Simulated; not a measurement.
Runs of the program on SnS. The structure is cubic, space group Fm-3m (No. 225). Conventional cell: a = 5.800 Å, b = 5.800 Å, c = 5.800 Å, α = 90.00°, β = 90.00°, γ = 90.00°. Sn (site symmetry m-3m) is surrounded by 6 S at 2.90 Å. S (site symmetry m-3m) has 6 Sn at 2.90 Å as nearest neighbours. Measurements of this composition are mostly on another form, of space group No. 62.

```tsv
task	level	potentials or basis	spin	cell	k mesh	cutoff (eV)	smearing	points for each segment of the path	other keys	mesh quality	gap on the mesh (eV)	pressure (GPa)
single point	PBE	built-in PAW	off	atoms moved at random, drawn with an rms of 0.05 Å	8 × 8 × 8	420	fermi-dirac 0.05 eV	-	-	not flagged	0.63	1.3
single point	PBE	built-in PAW	off	as given	8 × 8 × 8	420	fermi-dirac 0.05 eV	-	-	not flagged	0.63	1.3
projected density of states	BLYP+D4	built-in PAW polarizable	non-collinear, program default start	cell strained at random at fixed volume	6 × 6 × 6	420	fixed	-	-	not flagged	0.29	0.9
single point	HSE03	SPMS NC	off	as given	4 × 4 × 4	544	fermi-dirac 0.05 eV	-	scf.initial_density.chi_scale = 0.3; …	coarse	(a)	-2.3
band structure	PBE+D3(BJ)	built-in PAW	SOC, no magnetisation	atoms moved at random, drawn with an rms of 0.1 Å	6 × 6 × 6	420	tetrahedron	14	scf.occupations.width = left out; scf.occupations.method = tetrahedron	not flagged	-	-1.0
relaxation of cell and atoms	PBE0+D3(BJ)	built-in PAW	off	relaxed	5 × 5 × 5	420	gaussian 0.025 eV	-	-	not flagged	-	0.0
```

Question: Estimate the missing entries.

Answer: (a) 0.55.

Caveats: some runs use coarse meshes; spin-orbit coupling is left out, which moves the levels of the heavy elements (some runs); the PAW data sets come from PBE, with cores solved anew for the run's functional, which leaves a small shift of forces and pressure (some runs); the potentials were made for another functional, which shifts forces and pressure (some runs); the thresholds are loose for stress (some runs); with tetrahedron occupations forces and stress needn't match the slope of the energy (some runs); the plane-wave basis is chosen anew once the cell has moved, so the energies of steps on either side of that aren't comparable (some runs).

A k mesh can miss the band edges, and rows without SOC leave out spin-orbit coupling on Sn.

Run times: 6 timed runs behind this (inputs of 2 atoms) took 1.9 to 69 s of wall time each (median 16 s), on one thread of Intel Xeon Platinum 8581C (Emerald Rapids) or Intel Xeon at 2.3 GHz. Of these: HSE03 single point, 4.7 s; PBE single point (2 runs), 1.9 to 13 s each; PBE+D3(BJ) band structure with spin-orbit coupling, 20 s; PBE0+D3(BJ) cell relaxation, 69 s. Launch command of the longest: `dft run input.yaml --threads 1 --pin off --max-ram 2560MiB --backend cpu --events-out ev --progress --plain --runs-dir out`. This isn't a like-for-like benchmark. The hosts were shared, and the program was a development build.
